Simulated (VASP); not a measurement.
# Surface energy: vacuum far too thin (2 Å)

Each of these inputs has this fault, where another one for the same material works. The last column compares the two results.

| Material | Functional | What happens |
|---|---|---|
| CaF₂, slab | r2SCAN | face levels off by up to 0.728 eV; surface energy, atoms not relaxed 0.144 in place of 0.496 J/m² |
| KCl, slab | PBE | surface energy, atoms not relaxed 4.209 in place of 0.120 J/m²; face levels off by up to 6.699 eV |
| SiC, slab | revPBE | face levels off by up to 4.632 eV; surface energy, atoms not relaxed 2.257 in place of 3.580 J/m² |
| CuI, slab | PBE | surface energy, atoms not relaxed 6.184 in place of 0.128 J/m²; face levels off by up to 8.822 eV |
| MgS, slab | PBE | face levels off by up to 2.560 eV; surface energy, atoms not relaxed 1.402 in place of 1.758 J/m² |
| HgSe, slab | r2SCAN | face levels off by up to 4.495 eV; surface energy, atoms not relaxed 0.263 in place of 0.482 J/m² |
| MgO, slab | r2SCAN | surface energy, atoms not relaxed 6.017 in place of 2.693 J/m²; face levels off by up to 3.441 eV |
| Rh, slab | PBE | face levels off by up to 10.616 eV; surface energy, atoms not relaxed 2.970 in place of 2.028 J/m² |

The input for CaF₂ that works:

INCAR.step1:
```
  PREC = Accurate
  ENCUT = 525
  EDIFF = 1E-6
  ISMEAR = 0
  SIGMA = 0.05
  LREAL = F
  LASPH = T
  ALGO = Normal
  NELM = 120
  LWAVE = F
  LCHARG = F
  METAGGA = R2SCAN
  LMIXTAU = T
  KPAR = 4
```

INCAR.step2, as INCAR.step1 but for:
```
+ LVHAR = T
+ LVACPOTAV = T
+ LDIPOL = T
+ IDIPOL = 3
+ DIPOL = 0.5 0.5 0.5
```

KPOINTS.step1:
```
Automatic mesh
0
Gamma
  6 6 17
  0 0 0
```

KPOINTS.step2:
```
Automatic mesh
0
Gamma
  6 6 1
  0 0 0
```

POSCAR.step1:
```
CaF2
1.0
    3.8525341670      0.0000000000      0.0000000000
   -1.9262670835      3.3363924577      0.0000000000
    1.9262670835      1.1121308193      3.1455809753
Ca F
1 2
Direct
    0.0000000000      0.0000000000      0.0000000000
    0.5000000000      0.2500000000      0.2500000000
    0.5000000000      0.7500000000      0.7500000000
```

POSCAR.step2:
```
CaF2
1.0
    3.8525341670      0.0000000000      0.0000000000
   -1.9262670835      3.3363924577      0.0000000000
    0.0000000000      0.0000000000     19.8639524367
Ca F
3 6
Direct
    0.3333333333      0.1666666667      0.3416437521
    0.0000000000      0.5000000000      0.5000000000
    0.6666666667      0.8333333334      0.6583562478
    0.0000000000      0.5000000000      0.3812328141
    0.6666666667      0.8333333333      0.3020546902
    0.6666666667      0.8333333334      0.5395890620
    0.3333333333      0.1666666667      0.4604109380
    0.3333333333      0.1666666667      0.6979453098
    0.0000000000      0.5000000000      0.6187671859
```

Commands (each step's output is kept before the next begins):
```
cat potpaw_PBE.64/Ca_sv/POTCAR potpaw_PBE.64/F/POTCAR > POTCAR
cp INCAR.step1 INCAR
cp KPOINTS.step1 KPOINTS
cp POSCAR.step1 POSCAR
mpirun -np 4 vasp_std > vasp.out
rm WAVECAR CHG
cp INCAR.step2 INCAR
cp KPOINTS.step2 KPOINTS
cp POSCAR.step2 POSCAR
mpirun -np 4 vasp_std > vasp.out
```

Vacuum (Å): 12 becomes 2.

The working inputs serve as the yardstick here. Their own meshes and cutoffs needn't be converged.

Time and hardware: 24 timed runs behind this needed 9.5 s to 2.6 h of wall time each (median 2.8 min), on 4 MPI ranks of various AMD EPYC and Intel Xeon processors. Of these: PBE relaxation (4 runs, 8 to 20 atoms), 15 to 30 min each; revPBE relaxation (14 atoms), 35 min; r2SCAN relaxation (3 runs, 9 to 20 atoms), 2.1 to 2.6 h each. Each time covers all that its run computed. The hosts were shared with other jobs.
